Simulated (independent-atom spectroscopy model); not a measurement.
## Data sheet for GdMnSi from an independent-atom model

Density 6.911 g/cm³ (from a cell in the Crystallography Open Database); formula mass 240 g/mol; mass fractions Gd 65.4 %, Mn 22.9 %, Si 11.7 %.

**Photoelectron survey.** Simulated survey. Each area is atoms × Dirac-Hartree-Slater cross section × dipole angular factor (unpolarised light) × TPP-2M mean free path, with flat transmission and tabulated elemental binding energies, so there are no chemical shifts. The TPP-2M gap parameter is set to 0, which shortens the paths if the solid is an insulator. At this photon energy non-dipole terms are ignored and TPP-2M is extrapolated. Listed are full shells bound by more than 14 eV, with kinetic energy above 150 eV and area above 1 % of the strongest (a doublet is listed only if both partners pass the cuts on binding and kinetic energy, and then whole if its stronger partner passes 1 %); Auger lines and the 2s levels of N, O and F are left out, and shallow levels are bands in real solids.

Conditions: photon energy 5414.7 eV, 54.7° between source and analyser.

```
binding energy (eV)  assignment  relative intensity
               20.0       Gd 5p                 6.3
               36.0       Gd 5s                 2.6
               47.2       Mn 3p                 3.1
               82.3       Mn 3s                 3.9
              142.6       Gd 4d                29.9
              149.7       Si 2s                 3.5
              271.0    Gd 4p3/2                27.2
              286.0    Gd 4p1/2                15.1
              378.6       Gd 4s                14.0
              638.7    Mn 2p3/2                14.9
              649.9    Mn 2p1/2                 7.9
              769.1       Mn 2s                24.5
             1189.6    Gd 3d5/2                80.2
             1221.9    Gd 3d3/2                58.1
             1544.0    Gd 3p3/2               100.0
             1688.0    Gd 3p1/2                53.0
             1839.0       Si 1s                42.0
             1881.0       Gd 3s                41.0
```

**Photon attenuation.** Computed as the mass-weighted sum of elemental attenuation coefficients from the Elam tables.

```tsv
hν (keV)	μ/ρ (cm²/g)	half-value layer (mm)	photo (%)	coherent (%)	incoherent (%)
2.65	1449	0.000692	99.6	0.4	0.0
3.71	629.2	0.00159	99.1	0.9	0.0
5	295.4	0.00339	98.4	1.6	0.0
8.048	331.4	0.00303	99.0	1.0	0.0
17.48	49.02	0.0205	96.9	2.9	0.2
122.1	1.286	0.780	85.7	5.6	8.7
150	0.7789	1.29	79.8	6.4	13.8
200	0.4090	2.45	68.2	7.3	24.5
661.7	0.08126	12.3	15.5	3.7	80.7
680	0.07957	12.6	14.9	3.6	81.5
```

**Electron-excited X-ray lines.** Simulated for a thin foil from relativistic binary-encounter-Bethe cross sections with tabulated yields, Coster-Kronig feeding and branching; no absorption or detector response. Only a fixed set of main lines is modelled (Kα, Kβ; from Sc Lℓ, Lη, Lα, Lβ1-4,6,15, Lγ1-3; from Gd Mα and Mβ, which are rough), and Siegbahn partners within 80 eV are merged at their weighted mean. Lines under 0.5 % are left out.

Conditions: 200 keV beam, spectrum up to 20 keV.

```
energy (keV)  assignment  relative intensity
       0.556       Mn Lℓ                 8.4
       0.568       Mn Lη                 2.5
       0.637    Mn Lα1,2                63.2
       0.648      Mn Lβ1                19.5
       0.720    Mn Lβ3,4                 3.8
       1.185    Gd Mα1,2                53.3
       1.217       Gd Mβ                21.3
       1.740    Si Kα1,2                83.6
       1.836    Si Kβ1,3                 2.3
       5.362       Gd Lℓ                 3.8
       5.895    Mn Kα1,2               100.0
       6.050       Gd Lη                 1.1
       6.054    Gd Lα1,2                92.2
       6.490    Mn Kβ1,3                13.4
       6.687      Gd Lβ4                 8.0
       6.713      Gd Lβ1                41.4
       6.832      Gd Lβ3                11.4
       6.867      Gd Lβ6                0.89
       7.102   Gd Lβ2,15                15.6
       7.790      Gd Lγ1                 7.3
       8.098    Gd Lγ2,3                 4.7
```
